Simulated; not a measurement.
# Field gradients of Ti8C5 from run to run

Cell of run 1: a Materials Project structure (computed, not necessarily an observed phase).

Space group R-3m:H (No. 166); a = 6.1284, c = 14.8397 Å, γ = 120.00°.

| site | Wyckoff | site symmetry | x | y | z |
| --- | --- | --- | --- | --- | --- |
| Ti1 | 18h | .m | 0.8288 | 0.1712 | 0.4208 |
| Ti7 | 6c | 3m | 0.0000 | 0.0000 | 0.2446 |
| C9 | 9d | .2/m | 0.8333 | 0.6667 | 0.1667 |
| C12 | 3b | -3m | 0.0000 | 0.0000 | 0.5000 |
| C13 | 3a | -3m | 0.0000 | 0.0000 | 0.0000 |

One atom of each set is listed; the run and its k-mesh use a cell of 13 atoms with edges of 6.08, 6.08, 6.08 Å.

Relaxed positions (PBE, cell held):

Ti1 (0.8287, 0.1713, 0.4210)
Ti7 (0.0000, 0.0000, 0.2445)
C9 (0.8333, 0.6667, 0.1667)
C12 (0.0000, 0.0000, 0.5000)
C13 (0.0000, 0.0000, 0.0000)

All runs are DFT with the program (plane waves and PAW, scalar-relativistic unless spin–orbit coupling is named, Γ-centred meshes, Fermi–Dirac smearing where given) in this cell.

Run 1: PBE, gradients read without the response of the cores, atoms as given; 420 eV, 7×7×7 k-points, smearing 0.05 eV.
Run 2: PBE, gradients read without the response of the cores, atoms relaxed; 420 eV, 7×7×7 k-points, smearing 0.05 eV.
Run 3: r2SCAN, gradients read without the response of the cores, at the relaxed atoms; 500 eV, 7×7×7 k-points, smearing 0.05 eV.

Problem. What does each run give, and what moves the gradients most?

Solution. 

```json
{"run": "1", "Ti1 V_zz (η)": "-4.25 (0.22)", "Ti7 V_zz (η)": "0.96 (0.00)", "C9 V_zz (η)": "0.33 (0.25)", "C12 V_zz (η)": "0.80 (0.00)", "C13 V_zz (η)": "-0.44 (0.00)"}
{"run": "2", "Ti1 V_zz (η)": "-4.24 (0.23)", "Ti7 V_zz (η)": "0.97 (0.00)", "C9 V_zz (η)": "0.34 (0.23)", "C12 V_zz (η)": "0.79 (0.00)", "C13 V_zz (η)": "-0.44 (0.00)"}
{"run": "3", "Ti1 V_zz (η)": "-4.19 (0.19)", "Ti7 V_zz (η)": "0.78 (0.00)", "C9 V_zz (η)": "0.39 (0.28)", "C12 V_zz (η)": "0.91 (0.00)", "C13 V_zz (η)": "-0.49 (0.00)"}
```

V_zz in 10²¹ V/m². Against run 1, the gradient tensors on these sites move by at most 0.02 in run 2 (Ti1), 0.17 in run 3 (Ti7). Taken one at a time, the functional (r2SCAN with its higher cutoff) moves the tensors on these sites by up to 0.18 (largest principal value of the change, on Ti7), the positions of the atoms (as given or relaxed) by 0.02 (Ti1).

In runs 1, 2, 3 there is no gap above 0.1 eV, so the gradients can move by 10 % or more with the k-mesh.

Cost: 3 timed runs behind this (inputs of 13 atoms) needed 23 to 46 s of wall time each, on one thread of AMD EPYC 9R14 (Zen 4). Launch command: `dft run input.yaml --threads 1 --pin off --max-ram 3072MiB --backend cpu --events-out ev --progress --plain --runs-dir out`. The hosts were shared, and the program was a development build.
